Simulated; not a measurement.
# HgTe: Quadrupolar parameters

The cell is a Materials Project structure (computed, not necessarily an observed phase), taken as it stands.

```cif
data_HgTe
_symmetry_space_group_name_H-M 'P3_121'
_symmetry_Int_Tables_number 152
_cell_length_a 4.6554
_cell_length_b 4.6554
_cell_length_c 10.4232
_cell_angle_alpha 90.000
_cell_angle_beta 90.000
_cell_angle_gamma 120.000
loop_
_atom_site_label
_atom_site_type_symbol
_atom_site_symmetry_multiplicity
_atom_site_Wyckoff_symbol
_atom_site_fract_x
_atom_site_fract_y
_atom_site_fract_z
Hg Hg 3 a 0.3161 0.3161 0.0000
Te Te 3 b 0.4856 0.4856 0.5000
```

One atom of each set is listed.

Computed with an electronic-structure code: DFT, r2SCAN, plane waves and PAW, scalar-relativistic, 500 eV cutoff, Γ-centred 8×8×4 k-points, Fermi–Dirac smearing 0.01 eV.

Conventions: |V_zz| ≥ |V_yy| ≥ |V_xx|, η = (V_xx − V_yy)/V_zz, C_Q = eQV_zz/h.

Hg-201: I = 3/2, Q = 387.0 mb. Nuclear quadrupole moments: year-2017 set (Pyykkö).

| site | atoms | first shell | V_zz (10²¹ V/m²) | η | C_Q (MHz) |
| --- | --- | --- | --- | --- | --- |
| Hg | 3 | 2 Te at 2.72 Å, angle 168°; also 2 Te at 3.33 Å | -48.2 | 0.08 | -451 |
| Te | 3 | 2 Hg at 2.72 Å, angle 105°; also 2 Hg at 3.33 Å | -37.6 | 0.60 | – |

At Hg V_zz points along the line of its two bonds (within 1°). At Te V_zz stands upright on the plane of its two bonds (within 1°).

Te has no stable isotope with a ground-state quadrupole moment in the table, so no C_Q is given.

Spin–orbit coupling is left out, which by the program's warning shifts gradients at and beside heavy atoms such as Hg by some per cent, and by up to a factor of two.

Cost: the run behind this (6 atoms in its input) took 1.7 min of wall time on one thread of Arm Neoverse V2, with a peak memory of 0.96 GiB. Launch command: `dft run input.yaml --threads 1 --pin off --max-ram 3072MiB --backend cpu --events-out ev --progress --plain --runs-dir out`. The host was shared, and the program was a development build.
